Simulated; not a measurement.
Mg2Ge: the effect of functional

Mg2Ge:

```
CELL_PARAMETERS angstrom
0.00000 3.23097 3.23097
3.23097 0.00000 3.23097
3.23097 3.23097 0.00000
ATOMIC_POSITIONS crystal
Ge 0.00000 0.00000 0.00000
Mg 0.75000 0.75000 0.75000
Mg 0.25000 0.25000 0.25000
```

The cell isn't the ideal one: volume scaled by 1.04.

Alike in all runs:

```yaml
Program: an electronic-structure code
Task: single point
Potentials_or_basis: built-in PAW
k_mesh: 7 × 7 × 7
Occupations: fermi-dirac, width 0.05 eV
Spin: no spin polarisation
```

| functional | cutoff | gap on the mesh (eV) | pressure (GPa) |
| --- | --- | --- | --- |
| r2SCAN | 500 eV (not typed: the program's choice for these potentials) | 0.61 | -2.3 |
| LDA | 420 eV (not typed: the program's choice for these potentials) | ? | ? |
| PBEsol | 420 eV (not typed: the program's choice for these potentials) | 0.25 | -2.2 |

Task: What does the run with functional LDA give?

Result: gap on the mesh 0.30 eV; pressure -4.0 GPa.

Caveats: odd divisions of the mesh miss points on the zone boundary, where band edges often lie, so the gap on the mesh can be too wide; the PAW data sets come from PBE, with cores solved anew for the run's functional, which leaves a small shift of forces and pressure.

A k mesh can miss the band edges.

Wall-clock times with 3 atoms in the input: LDA single point, 1.4 s; PBEsol single point, 1.5 s; r2SCAN single point, 4.4 s. They ran on 2 threads of Arm Neoverse N1. The times give a sense of scale, and aren't a controlled comparison. The hosts were shared, and the program was a development build.
